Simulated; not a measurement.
## Straining CsHgBr3

Theory: DFT PBEsol, scalar-relativistic, plane waves, PAW. (420 eV cutoff, 6×6×6 k-mesh, Gaussian smearing of 0.10 eV, no spin polarisation)

Starting point, cell and atoms relaxed:

```
CELL_PARAMETERS angstrom
5.53395 0.00000 0.00000
0.00000 5.53395 0.00000
0.00000 0.00000 5.53395
ATOMIC_POSITIONS crystal
Cs 0.00000 0.00000 0.00000
Hg 0.50000 0.50000 0.50000
Br 0.00000 0.50000 0.50000
Br 0.50000 0.00000 0.50000
Br 0.50000 0.50000 0.00000
```

Deformation: biaxial strain in the a-b plane, with the length and tilt of c and the atoms relaxed, all within the symmetry that the strain leaves. Energies are extrapolated to zero smearing. Stress is positive in compression, on the Cartesian axes of the cell above.

Spin–orbit coupling is left out, which can shift energies with elements as heavy as these.

```tsv
strain (%)	ΔE (meV/atom)	a (Å)	b (Å)	c (Å)	σxx (GPa)	σyy (GPa)	σzz (GPa)
-3.0	10.3	5.368	5.368	5.683	1.84	1.84	0.01
-2.0	?	5.423	5.423	?	?	?	?
-1.0	1.0	5.479	5.479	5.582	0.51	0.51	0.00
+0.0	0.0	5.534	5.534	5.534	-0.01	-0.01	-0.01
+1.0	1.0	5.589	5.589	5.488	-0.48	-0.48	0.00
+2.0	3.9	5.645	5.645	5.449	-0.92	-0.92	0.00
+3.0	?	5.700	5.700	?	?	?	?
```

(1) Fill in the row at -2.0 %.

(2) Fill in the row at +3.0 %.

Results:

(1) ΔE 4.2 meV/atom; c 5.633 Å; σxx 1.11 GPa; σyy 1.11 GPa; σzz 0.00 GPa.

(2) ΔE 8.7 meV/atom; c 5.415 Å; σxx -1.32 GPa; σyy -1.32 GPa; σzz 0.00 GPa.

Wall time of the runs with 5 atoms in the input, where recorded: PBEsol single point, 6.3 s; PBEsol cell relaxation (6 runs), 46 to 58 s each. They ran on one thread of Arm Neoverse V1. Launch command: `dft run input.yaml --threads 1 --pin off --max-ram 2560MiB --backend cpu --events-out ev --progress --plain --runs-dir out`. This isn't a like-for-like benchmark. The hosts were shared, and the program was a development build.
